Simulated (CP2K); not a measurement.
AlNi:

```
Ni Al
1.0
     2.88100    0.00000    0.00000
     0.00000    2.88100    0.00000
     0.00000    0.00000    2.88100
Ni Al
1 1
Direct
  0.50000 0.50000 0.50000
  0.00000 0.00000 0.00000
```

Program: CP2K 2026.2. Alike in all runs: spin collinear, ferromagnetic start; cell as given; k mesh 9 × 9 × 9.

Question: Order these runs on this cell by their pressure, lowest first.
A. level PBEsol; potentials or basis GTH_POTENTIALS Ni GTH-PBE-q18; POTENTIAL_UZH Al GTH-PBE-q3; TZVP-MOLOPT-SR-GTH, TZVP-MOLOPT-PBE-GTH basis; smearing fermi-dirac 0.05 eV; EPS_DEFAULT 1.0E-10; NGRIDS 5; CUTOFF of the grids 600 Ry
B. level LDA; potentials or basis GTH_POTENTIALS Ni GTH-PADE-q18, Al GTH-PADE-q3; TZVP-MOLOPT-SR-GTH, TZVP-MOLOPT-PBE-GTH basis; smearing fermi-dirac 0.0259 eV; EPS_DEFAULT 1.0E-9; NGRIDS 4; CUTOFF of the grids 600 Ry; points a segment of the path (NPOINTS) 8; bands added on the path 6
C. level r2SCAN; potentials or basis POTENTIAL_UZH Ni GTH-SCAN-q18, Al GTH-SCAN-q3; TZVP-MOLOPT-SR-GTH, TZVP-MOLOPT-SCAN-GTH basis; smearing fermi-dirac 0.05 eV; EPS_DEFAULT 1.0E-10; NGRIDS 4; CUTOFF of the grids 850 Ry; points a segment of the path (NPOINTS) 10; bands added on the path 6

Answer: B (-10.2 GPa), C (-3.9 GPa), A (-1.9 GPa).

Caveats: the basis of atomic orbitals isn't converged, which shifts pressures, moduli and gaps; the potentials were made for another functional, which shifts forces and pressure (some runs).

Wall time of the runs with 2 atoms in the input: LDA band structure, 82 s; PBEsol single point, 98 s; r2SCAN band structure, 5.3 min. They ran on one thread of Arm Neoverse V2. Launch command of the longest: `OMP_NUM_THREADS=1 cp2k.psmp -i alni_bands.inp -o alni_bands.out`. The times give a sense of scale, and aren't a controlled comparison. The hosts were shared with other jobs, which can slow a run.
